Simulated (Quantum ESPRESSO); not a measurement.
# In2Au (Fm-3m) in Quantum ESPRESSO: notebook

The runs below take In2Au through band structure, single point, equation of state, with PBEsol, LDA.

All numbers are computed with Quantum ESPRESSO 7.5; they aren't measurements. Logs are shortened: lines on timing, memory, paths and dates and some standing lists are left out, and cuts for length are marked.

### 1 The structure

It takes space group Fm-3m (No. 225, cubic). The conventional cell has a = 6.502 Å, b = 6.502 Å, c = 6.502 Å, α = 90.00°, β = 90.00°, γ = 90.00°. Around Au (site symmetry m-3m) lie 8 In at 2.82 Å. In (site symmetry -43m) is surrounded by 4 Au at 2.82 Å.

### 2 Band structure, PBEsol

Contents of pw.in:

```
&CONTROL
  calculation = 'scf'
  prefix = 'pwscf'
  outdir = './tmp'
  pseudo_dir = './pseudo'
  tprnfor = .true.
  tstress = .true.
  disk_io = 'low'
/
&SYSTEM
  ibrav = 0
  nat = 3
  ntyp = 2
  ecutwfc = 56
  ecutrho = 448
  nbnd = 27
  occupations = 'smearing'
  smearing = 'fd'
  degauss = 0.00367493
/
&ELECTRONS
  conv_thr = 6d-10
  electron_maxstep = 120
  mixing_beta = 0.5
/
ATOMIC_SPECIES
Au   196.9666 au_pbesol_v1.uspp.F.UPF
In   114.8180 in_pbesol_v1.4.uspp.F.UPF
CELL_PARAMETERS angstrom
   0.0000000000    3.2510000000    3.2510000000
   3.2510000000    0.0000000000    3.2510000000
   3.2510000000    3.2510000000    0.0000000000
ATOMIC_POSITIONS crystal
Au     0.0000000000    0.0000000000    0.0000000000
In     0.7500000000    0.7500000000    0.7500000000
In     0.2500000000    0.2500000000    0.2500000000
K_POINTS automatic
7 7 7 0 0 0
```

Contents of bands.in:

```
&CONTROL
  calculation = 'bands'
  prefix = 'pwscf'
  outdir = './tmp'
  pseudo_dir = './pseudo'
  disk_io = 'low'
  verbosity = 'high'
/
&SYSTEM
  ibrav = 0
  nat = 3
  ntyp = 2
  ecutwfc = 56
  ecutrho = 448
  nbnd = 27
  occupations = 'smearing'
  smearing = 'fd'
  degauss = 0.00367493
/
&ELECTRONS
  conv_thr = 1d-08
  electron_maxstep = 120
  mixing_beta = 0.5
  diago_full_acc = .true.
  startingwfc = 'random'
/
ATOMIC_SPECIES
Au   196.9666 au_pbesol_v1.uspp.F.UPF
In   114.8180 in_pbesol_v1.4.uspp.F.UPF
CELL_PARAMETERS angstrom
   0.0000000000    3.2510000000    3.2510000000
   3.2510000000    0.0000000000    3.2510000000
   3.2510000000    3.2510000000    0.0000000000
ATOMIC_POSITIONS crystal
Au     0.0000000000    0.0000000000    0.0000000000
In     0.7500000000    0.7500000000    0.7500000000
In     0.2500000000    0.2500000000    0.2500000000
K_POINTS crystal
60
 0.0000000000  0.0000000000  0.0000000000 1
 0.0625000000  0.0000000000  0.0625000000 1
 0.1250000000  0.0000000000  0.1250000000 1
 0.1875000000  0.0000000000  0.1875000000 1
 0.2500000000  0.0000000000  0.2500000000 1
 0.3125000000  0.0000000000  0.3125000000 1
 0.3750000000  0.0000000000  0.3750000000 1
 0.4375000000  0.0000000000  0.4375000000 1
 0.5000000000  0.0000000000  0.5000000000 1
 0.5000000000  0.0625000000  0.5625000000 1
 0.5000000000  0.1250000000  0.6250000000 1
 0.5000000000  0.1875000000  0.6875000000 1
 0.5000000000  0.2500000000  0.7500000000 1
 0.4375000000  0.3125000000  0.7500000000 1
 0.3750000000  0.3750000000  0.7500000000 1
 0.3375000000  0.3375000000  0.6750000000 1
 0.3000000000  0.3000000000  0.6000000000 1
 0.2625000000  0.2625000000  0.5250000000 1
 0.2250000000  0.2250000000  0.4500000000 1
 0.1875000000  0.1875000000  0.3750000000 1
 0.1500000000  0.1500000000  0.3000000000 1
 0.1125000000  0.1125000000  0.2250000000 1
 0.0750000000  0.0750000000  0.1500000000 1
 0.0375000000  0.0375000000  0.0750000000 1
 0.0000000000  0.0000000000  0.0000000000 1
 0.0625000000  0.0625000000  0.0625000000 1
 0.1250000000  0.1250000000  0.1250000000 1
 0.1875000000  0.1875000000  0.1875000000 1
 0.2500000000  0.2500000000  0.2500000000 1
 0.3125000000  0.3125000000  0.3125000000 1
 0.3750000000  0.3750000000  0.3750000000 1
 0.4375000000  0.4375000000  0.4375000000 1
 0.5000000000  0.5000000000  0.5000000000 1
 0.5250000000  0.4500000000  0.5250000000 1
 0.5500000000  0.4000000000  0.5500000000 1
 0.5750000000  0.3500000000  0.5750000000 1
 0.6000000000  0.3000000000  0.6000000000 1
 0.6250000000  0.2500000000  0.6250000000 1
 0.5833333333  0.2500000000  0.6666666667 1
 0.5416666667  0.2500000000  0.7083333333 1
 0.5000000000  0.2500000000  0.7500000000 1
 0.5000000000  0.2857142857  0.7142857143 1
 0.5000000000  0.3214285714  0.6785714286 1
 0.5000000000  0.3571428571  0.6428571429 1
 0.5000000000  0.3928571429  0.6071428571 1
 0.5000000000  0.4285714286  0.5714285714 1
 0.5000000000  0.4642857143  0.5357142857 1
 0.5000000000  0.5000000000  0.5000000000 1
 0.4821428571  0.4821428571  0.5357142857 1
 0.4642857143  0.4642857143  0.5714285714 1
 0.4464285714  0.4464285714  0.6071428571 1
 0.4285714286  0.4285714286  0.6428571429 1
 0.4107142857  0.4107142857  0.6785714286 1
 0.3928571429  0.3928571429  0.7142857143 1
 0.3750000000  0.3750000000  0.7500000000 1
 0.6250000000  0.2500000000  0.6250000000 1
 0.5937500000  0.1875000000  0.5937500000 1
 0.5625000000  0.1250000000  0.5625000000 1
 0.5312500000  0.0625000000  0.5312500000 1
 0.5000000000  0.0000000000  0.5000000000 1
```

Potentials or basis: GBRV 1.5 PBEsol.

The run is started by

```console
> OMP_NUM_THREADS=1 mpirun -n 2 pw.x -nk 2 -in pw.in > pw.out
> OMP_NUM_THREADS=1 mpirun -n 2 pw.x -nk 2 -in bands.in > bands.out
```

pw.out:

```text
This program is part of the open-source Quantum ESPRESSO suite
     for quantum simulation of materials; please cite
         "P. Giannozzi et al., J. Phys.:Condens. Matter 21 395502 (2009);
         "P. Giannozzi et al., J. Phys.:Condens. Matter 29 465901 (2017);
         "P. Giannozzi et al., J. Chem. Phys. 152 154105 (2020);
     in publications or presentations arising from this work. More details at

     Message from routine setup:
     using ibrav=0 with symmetry is DISCOURAGED, use correct ibrav instead

     K-points division:     npool     =       2
     Subspace diagonalization in iterative solution of the eigenvalue problem:
     a serial algorithm will be used

     G-vector sticks info
     --------------------
     sticks:   dense  smooth     PW     G-vecs:    dense   smooth      PW
     Sum        2335    1159    349                74249    26301    4279

     Using Slab Decomposition

     bravais-lattice index     =            0
     lattice parameter (alat)  =       8.6882  a.u.
     unit-cell volume          =     463.7431 (a.u.)^3
     number of atoms/cell      =            3
     number of atomic types    =            2
     number of electrons       =        37.00
     number of Kohn-Sham states=           27
     kinetic-energy cutoff     =      56.0000  Ry
     charge density cutoff     =     448.0000  Ry
     scf convergence threshold =      6.0E-10
     mixing beta               =       0.5000
     number of iterations used =            8  plain     mixing
     Exchange-correlation= SLA  PW   PSX  PSC
                           (   1   4  10   8   0   0   0)

     celldm(1)=   8.688220  celldm(2)=   0.000000  celldm(3)=   0.000000
     celldm(4)=   0.000000  celldm(5)=   0.000000  celldm(6)=   0.000000

     crystal axes: (cart. coord. in units of alat)
               a(1) = (   0.000000   0.707107   0.707107 )
               a(2) = (   0.707107   0.000000   0.707107 )
               a(3) = (   0.707107   0.707107   0.000000 )

     reciprocal axes: (cart. coord. in units 2 pi/alat)
               b(1) = ( -0.707107  0.707107  0.707107 )
               b(2) = (  0.707107 -0.707107  0.707107 )
               b(3) = (  0.707107  0.707107 -0.707107 )

     PseudoPot. # 1 for Au read from file:
     au_pbesol_v1.uspp.F.UPF
     Pseudo is Ultrasoft + core correction, Zval = 11.0
     Generated by new atomic code, or converted to UPF format
     Using radial grid of  985 points,  7 beta functions with:
                l(1) =   0
                l(2) =   0
                l(3) =   1
                l(4) =   1
                l(5) =   2
                l(6) =   2
                l(7) =   3
     Q(r) pseudized with  6 coefficients,  rinner =    1.900   1.900   1.900
                                                       1.900   1.900   1.900
                                                       1.900

     PseudoPot. # 2 for In read from file:
     in_pbesol_v1.4.uspp.F.UPF
     Pseudo is Ultrasoft + core correction, Zval = 13.0
     Generated by new atomic code, or converted to UPF format
     Using radial grid of  889 points,  6 beta functions with:
                l(1) =   0
                l(2) =   0
                l(3) =   1
                l(4) =   1
                l(5) =   2
                l(6) =   2
     Q(r) pseudized with  6 coefficients,  rinner =    1.400   1.400   1.400
                                                       1.400   1.400

     atomic species   valence    mass     pseudopotential
     Au               11.00   196.96660     Au( 1.00)
     In               13.00   114.81800     In( 1.00)

     48 Sym. Ops., with inversion, found

   Cartesian axes

     site n.     atom                  positions (alat units)
         1        Au     tau(   1) = (   0.0000000   0.0000000   0.0000000  )
         2        In     tau(   2) = (   1.0606602   1.0606602   1.0606602  )
         3        In     tau(   3) = (   0.3535534   0.3535534   0.3535534  )

     number of k points=    20  Fermi-Dirac smearing, width (Ry)=  0.0037
[... 40 lines left out ...]
    17.1256  17.1256  17.1256
[... 17 lines left out ...]
    -3.0584  -3.0386  -3.0386  -3.0091  -3.0091  -2.9455  -2.9455  -2.9393
    -2.8916  -2.8916   3.3624   5.1447   6.1674   6.1674   6.7462   6.7462
     7.1811  12.4867  12.4867  13.2632  14.4123  15.2326  15.2326  19.6047
    20.2069  20.2069  22.4216

          k = 0.2020-0.0000 0.0000 (  3287 PWs)   bands (ev):

    -3.2667  -3.2093  -3.1407  -3.0965  -3.0965  -2.8619  -2.8619  -2.8362
    -2.7225  -2.6396   1.8469   5.7158   5.9853   5.9853   6.6979   6.7617
    11.6237  12.7529  12.7529  12.8947  15.5832  15.7497  16.9405  16.9405
    18.1211  18.1211  18.1557
[... 31 lines left out ...]
    -3.2303  -3.1682  -3.1265  -3.0933  -3.0688  -2.8897  -2.8688  -2.8498
    -2.7615  -2.6847   2.1650   5.5492   6.0273   6.0820   6.6761   6.7501
    10.5571  10.9322  14.0513  14.0648  14.7398  15.1264  16.1799  17.3383
    17.5007  19.5245  20.3198

          k = 0.4041-0.0000 0.0000 (  3291 PWs)   bands (ev):

    -3.2440  -3.1799  -3.0581  -3.0361  -3.0361  -2.9157  -2.9086  -2.9086
    -2.8186  -2.6432   2.8286   5.3564   6.2315   6.2315   6.5056   6.7467
     9.9795  10.9469  10.9469  11.3939  14.4644  18.2603  18.3774  18.3774
    20.4061  20.5747  20.5747
[... 10 lines left out ...]
    -3.1300  -3.1299  -3.0897  -3.0070  -2.9818  -2.9576  -2.9508  -2.8805
    -2.8660  -2.7754   4.4451   5.1113   6.0690   6.4273   6.6732   6.7935
     7.1294   8.6620  10.7238  12.8025  16.5204  17.2835  17.6768  19.3689
    20.2093  20.7040  23.3187

          k = 0.0000-0.4041 0.4041 (  3274 PWs)   bands (ev):

    -3.1453  -3.0843  -3.0276  -3.0225  -3.0214  -2.9462  -2.9210  -2.9081
    -2.8916  -2.8009   3.8790   5.1649   6.1499   6.3979   6.5802   6.6997
     8.2020   8.2460  11.6205  13.3153  16.2711  16.7202  17.3905  19.1441
    19.4703  19.6757  22.2519

          k = 0.6061-0.0000 0.0000 (  3286 PWs)   bands (ev):

    -3.2257  -3.2099  -3.0625  -2.9866  -2.9866  -2.9462  -2.9462  -2.9381
    -2.8095  -2.6460   4.4027   5.1137   6.0164   6.5368   6.5368   6.7345
     7.6546   9.8100   9.8100  11.3096  14.0201  20.0976  20.0976  21.0151
    21.8402  22.6172  22.6178

          k =-0.0000-0.6061 0.6061 (  3284 PWs)   bands (ev):

    -3.1985  -3.1916  -3.0908  -2.9717  -2.9703  -2.9689  -2.9613  -2.9047
    -2.8235  -2.6811   5.0382   5.2167   5.5012   6.5753   6.6886   6.8163
     7.1298   8.7806   9.9045  12.0758  14.6376  19.4169  19.4284  20.6179
    21.5133  21.7888  23.3695

          k = 0.4041 0.2020 0.0000 (  3274 PWs)   bands (ev):

    -3.2008  -3.1450  -3.0355  -3.0244  -3.0069  -2.9490  -2.9394  -2.9065
    -2.8450  -2.7049   3.1060   5.2774   6.1461   6.2860   6.5867   6.7632
     9.1352   9.4375  11.4229  13.5289  15.5560  15.7705  17.4335  18.7171
    19.4030  21.5396  21.9628
[... 10 lines left out ...]
    -3.1836  -3.1675  -3.0776  -2.9942  -2.9812  -2.9587  -2.9500  -2.9034
    -2.8381  -2.7105   4.5640   5.0995   5.9825   6.5463   6.6023   6.8140
     7.4863   8.6573   9.7034  13.1011  15.1401  17.2325  19.7918  19.9653
    20.8225  22.4437  22.7459

          k = 0.0000-0.4041 0.6061 (  3286 PWs)   bands (ev):

    -3.1286  -3.1254  -3.1155  -3.0442  -2.9708  -2.9609  -2.9276  -2.8686
    -2.8353  -2.7929   4.8482   5.1214   6.0426   6.3294   6.5581   6.8744
     7.5061   7.9157   9.8130  14.0791  16.0564  16.6555  17.8958  19.6028
    21.0865  21.8238  22.9254

     the Fermi energy is    11.5986 ev

!    total energy              =    -381.18118191 Ry
     estimated scf accuracy    <          1.5E-11 Ry
     smearing contrib. (-TS)   =      -0.00104428 Ry
     internal energy E=F+TS    =    -381.18013763 Ry

     The total energy is F=E-TS. E is the sum of the following terms:
     one-electron contribution =     -81.50185823 Ry
     hartree contribution      =      75.71792146 Ry
     xc contribution           =    -136.81160267 Ry
     ewald contribution        =    -238.58459819 Ry

     convergence has been achieved in  11 iterations

     Forces acting on atoms (cartesian axes, Ry/au):

     atom    1 type  1   force =     0.00000000    0.00000000    0.00000000
     atom    2 type  2   force =     0.00000000    0.00000000    0.00000000
     atom    3 type  2   force =     0.00000000    0.00000000    0.00000000

     Total force =     0.000000     Total SCF correction =     0.000000

     Computing stress (Cartesian axis) and pressure

          total   stress  (Ry/bohr**3)                   (kbar)     P=       11.07
   0.00007527  -0.00000000   0.00000000           11.07       -0.00        0.00
  -0.00000000   0.00007527  -0.00000000           -0.00       11.07       -0.00
   0.00000000  -0.00000000   0.00007527            0.00       -0.00       11.07

=------------------------------------------------------------------------------=
   JOB DONE.
=------------------------------------------------------------------------------=
```

Run time: 82 s. Hardware: 2 MPI ranks of Arm Neoverse V2, shared host; peak memory 0.62 GiB.

Results:

* Free energy: -5186.2342 eV
* Pressure: 1.1 GPa
* Band gap on the k mesh: none (metal or under the smearing width)

Levels at the corners of the path, in eV from the Fermi level:
```tsv
point	band 17	band 18	band 19	band 20	band 21	band 22
Γ	0.26	3.04	3.04	3.04	3.72	3.72
X	-4.30	-1.95	-1.95	-0.30	2.37	8.97
W	-3.97	-3.97	-2.20	3.61	3.61	5.02
K	-4.38	-3.41	-1.20	1.02	4.37	6.57
Γ	0.26	3.04	3.04	3.04	3.72	3.72
L	-4.72	0.82	0.82	1.72	2.71	3.59
U	-4.38	-3.41	-1.20	1.02	4.37	6.57
W	-3.97	-3.97	-2.20	3.61	3.61	5.02
L	-4.72	0.82	0.82	1.72	2.71	3.59
K	-4.38	-3.41	-1.20	1.02	4.37	6.57
U	-4.38	-3.41	-1.20	1.02	4.37	6.57
X	-4.30	-1.95	-1.95	-0.30	2.37	8.97
```

Caveat: spin-orbit coupling is left out, which moves the levels of the heavy elements.

### 3 Single point, LDA, 21.53 Å³/atom

Edit pw.in of step 2 so:

```diff
@@ -7,3 +7,3 @@
   tstress = .true.
-  disk_io = 'low'
+  disk_io = 'nowf'
 /
@@ -26,8 +26,8 @@
 ATOMIC_SPECIES
-Au   196.9666 au_pbesol_v1.uspp.F.UPF
-In   114.8180 in_pbesol_v1.4.uspp.F.UPF
+Au   196.9666 au_lda_v1.uspp.F.UPF
+In   114.8180 in_lda_v1.4.uspp.F.UPF
 CELL_PARAMETERS angstrom
-   0.0000000000    3.2510000000    3.2510000000
-   3.2510000000    0.0000000000    3.2510000000
-   3.2510000000    3.2510000000    0.0000000000
+   0.0000000000    3.1846344394    3.1846344394
+   3.1846344394    0.0000000000    3.1846344394
+   3.1846344394    3.1846344394    0.0000000000
 ATOMIC_POSITIONS crystal
```

Potentials or basis: GBRV 1.5 LDA.

The run is started by

```console
> OMP_NUM_THREADS=1 mpirun -n 2 pw.x -nk 2 -in pw.in > pw.out
```

Run time: 28 s. Hardware: 2 MPI ranks of Arm Neoverse V2, shared host; peak memory 0.6 GiB.

Results (log left out):

- Free energy: -5186.5646 eV
- Pressure: 3.7 GPa
- Band gap on the k mesh: none (metal or under the smearing width)

### 4 Single point, LDA, 21.99 Å³/atom

Edit pw.in of step 3 so:

```diff
@@ -29,5 +29,5 @@
 CELL_PARAMETERS angstrom
-   0.0000000000    3.1846344394    3.1846344394
-   3.1846344394    0.0000000000    3.1846344394
-   3.1846344394    3.1846344394    0.0000000000
+   0.0000000000    3.2070621815    3.2070621815
+   3.2070621815    0.0000000000    3.2070621815
+   3.2070621815    3.2070621815    0.0000000000
 ATOMIC_POSITIONS crystal
```

The run is started by

```console
> OMP_NUM_THREADS=1 mpirun -n 2 pw.x -nk 2 -in pw.in > pw.out
```

Wall time 29 s (2 MPI ranks of Arm Neoverse V2, shared host); peak memory 0.6 GiB.

It converged, with:

* Free energy: -5186.5892 eV
* Pressure: 1.8 GPa
* Band gap on the k mesh: none (metal or under the smearing width)

### 5 Single point, LDA, 22.45 Å³/atom

Edit pw.in of step 4 so:

```diff
@@ -29,5 +29,5 @@
 CELL_PARAMETERS angstrom
-   0.0000000000    3.2070621815    3.2070621815
-   3.2070621815    0.0000000000    3.2070621815
-   3.2070621815    3.2070621815    0.0000000000
+   0.0000000000    3.2291805506    3.2291805506
+   3.2291805506    0.0000000000    3.2291805506
+   3.2291805506    3.2291805506    0.0000000000
 ATOMIC_POSITIONS crystal
```

The run is started by

```console
> OMP_NUM_THREADS=1 mpirun -n 2 pw.x -nk 2 -in pw.in > pw.out
```

Run time: 29 s. Hardware: 2 MPI ranks of Arm Neoverse V2, shared host; peak memory 0.62 GiB.

Results (log left out):

```yaml
Free_energy: -5186.5989 eV
Pressure: 0.2 GPa
Band_gap_on_the_k_mesh: none (metal or under the smearing width)
```

### 6 Single point, LDA, 22.91 Å³/atom

Edit pw.in of step 5 so:

```diff
@@ -29,5 +29,5 @@
 CELL_PARAMETERS angstrom
-   0.0000000000    3.2291805506    3.2291805506
-   3.2291805506    0.0000000000    3.2291805506
-   3.2291805506    3.2291805506    0.0000000000
+   0.0000000000    3.2510000000    3.2510000000
+   3.2510000000    0.0000000000    3.2510000000
+   3.2510000000    3.2510000000    0.0000000000
 ATOMIC_POSITIONS crystal
```

Potentials or basis: GBRV 1.5 LDA.

The run is started by

```console
> OMP_NUM_THREADS=1 mpirun -n 2 pw.x -nk 2 -in pw.in > pw.out
```

Wall time 30 s (2 MPI ranks of Arm Neoverse V2, shared host); peak memory 0.62 GiB.

It converged, with:

| Quantity | Value |
| --- | --- |
| Free energy | -5186.5962 eV |
| Pressure | -1.2 GPa |
| Band gap on the k mesh | none (metal or under the smearing width) |

### 7 Single point, LDA, 23.36 Å³/atom

Edit pw.in of step 6 so:

```diff
@@ -29,5 +29,5 @@
 CELL_PARAMETERS angstrom
-   0.0000000000    3.2510000000    3.2510000000
-   3.2510000000    0.0000000000    3.2510000000
-   3.2510000000    3.2510000000    0.0000000000
+   0.0000000000    3.2725304288    3.2725304288
+   3.2725304288    0.0000000000    3.2725304288
+   3.2725304288    3.2725304288    0.0000000000
 ATOMIC_POSITIONS crystal
```

The run is started by

```console
> OMP_NUM_THREADS=1 mpirun -n 2 pw.x -nk 2 -in pw.in > pw.out
```

Wall time 30 s (2 MPI ranks of Arm Neoverse V2, shared host); peak memory 0.64 GiB.

Results (log left out):

```
Free energy            : -5186.5824 eV
Pressure               : -2.4 GPa
Band gap on the k mesh : none (metal or under the smearing width)
```

### 8 Single point, LDA, 23.82 Å³/atom

Edit pw.in of step 7 so:

```diff
@@ -29,5 +29,5 @@
 CELL_PARAMETERS angstrom
-   0.0000000000    3.2725304288    3.2725304288
-   3.2725304288    0.0000000000    3.2725304288
-   3.2725304288    3.2725304288    0.0000000000
+   0.0000000000    3.2937812218    3.2937812218
+   3.2937812218    0.0000000000    3.2937812218
+   3.2937812218    3.2937812218    0.0000000000
 ATOMIC_POSITIONS crystal
```

The run is started by

```console
> OMP_NUM_THREADS=1 mpirun -n 2 pw.x -nk 2 -in pw.in > pw.out
```

Run time: 28 s. Hardware: 2 MPI ranks of Arm Neoverse V2, shared host; peak memory 0.64 GiB.

Results (log left out):

* Free energy: -5186.5585 eV
* Pressure: -3.5 GPa
* Band gap on the k mesh: none (metal or under the smearing width)

### 9 Single point, LDA, 24.28 Å³/atom

Edit pw.in of step 8 so:

```diff
@@ -29,5 +29,5 @@
 CELL_PARAMETERS angstrom
-   0.0000000000    3.2937812218    3.2937812218
-   3.2937812218    0.0000000000    3.2937812218
-   3.2937812218    3.2937812218    0.0000000000
+   0.0000000000    3.3147612857    3.3147612857
+   3.3147612857    0.0000000000    3.3147612857
+   3.3147612857    3.3147612857    0.0000000000
 ATOMIC_POSITIONS crystal
```

Potentials or basis: GBRV 1.5 LDA.

The run is started by

```console
> OMP_NUM_THREADS=1 mpirun -n 2 pw.x -nk 2 -in pw.in > pw.out
```

Wall time 29 s (2 MPI ranks of Arm Neoverse V2, shared host); peak memory 0.66 GiB.

It converged, with:

```
Free energy            : -5186.5254 eV
Pressure               : -4.6 GPa
Band gap on the k mesh : none (metal or under the smearing width)
```

### 10 Equation of state, LDA

No new run: the results of the series are fitted here.

What came out:

```
Equilibrium volume                      : 22.57 Å³/atom
Bulk modulus                            : 71 GPa
Pressure derivative of the bulk modulus : 4.9 (rough: it moves with the points fitted)
```

Energy against volume, from the lowest point:
```tsv
volume (Å³/atom)	energy (meV/atom)
21.532	11.45
21.990	3.23
22.448	0.00
22.907	0.91
23.365	5.51
23.823	13.46
24.281	24.51
```
